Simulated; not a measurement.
Relaxed sheet of SbAs:

```yaml
crystal:
  lattice:
    - [3.82360, 0.00000, 0.00000]
    - [-1.91180, 3.31133, 0.00000]
    - [0.00000, 0.00000, 28.83262]
  periodic: [true, true, false]
  atoms:
    - { symbol: Sb, position: [0.33333, 0.66667, 0.47365] }
    - { symbol: As, position: [0.66667, 0.33333, 0.52635] }
```

Level of theory: DFT PBE+D3(BJ), scalar-relativistic, plane waves, PAW. Cutoff 420 eV; k points 9×9×1 on the computed 2-atom cell (Γ-centred); Gaussian smearing, width 0.02 eV; no spin polarisation. No periodic images along c.

Atoms relax at each strain; stress is positive in compression. Unstrained: gap 1.40 eV, thickness 1.520 Å.

Under biaxial strain:

| strain (%) | ΔE (meV/cell) | σxx (N/m) | σyy (N/m) | gap | thickness (Å) |
| --- | --- | --- | --- | --- | --- |
| -4 | 71.2 | 2.46 | 2.46 | 0.82 eV | 1.571 |
| -2 | 16.9 | 1.13 | 1.13 | 1.18 eV | 1.544 |
| +2 | 15.6 | -0.95 | -0.95 | 1.58 eV | 1.496 |
| +4 | ? | ? | ? | ? | ? |
| +7 | 171.6 | -2.68 | -2.68 | 0.93 eV | 1.437 |

**Question.** Fill in the missing row.

**Answer.** ΔE (meV/cell): 59.7, σxx (N/m): -1.74, σyy (N/m): -1.74, gap: 1.49 eV, thickness (Å): 1.471.

Spin-orbit coupling is left out, which matters for the bands of heavy elements. An odd mesh misses points on the zone edge, so a gap read on it can be too wide.

Wall-clock times with 2 atoms in the input, where recorded: PBE+D3(BJ) cell relaxation (2 runs), 28 to 33 s each on 1 to 2 threads; PBE+D3(BJ) relaxation (5 runs), 33 to 49 s each on one thread. They ran on Intel Xeon 6975P-C (Granite Rapids) or Intel Xeon Platinum 8488C (Sapphire Rapids), where recorded. This isn't a like-for-like benchmark. Some hosts were shared, so the times are rough. The program was a development build.
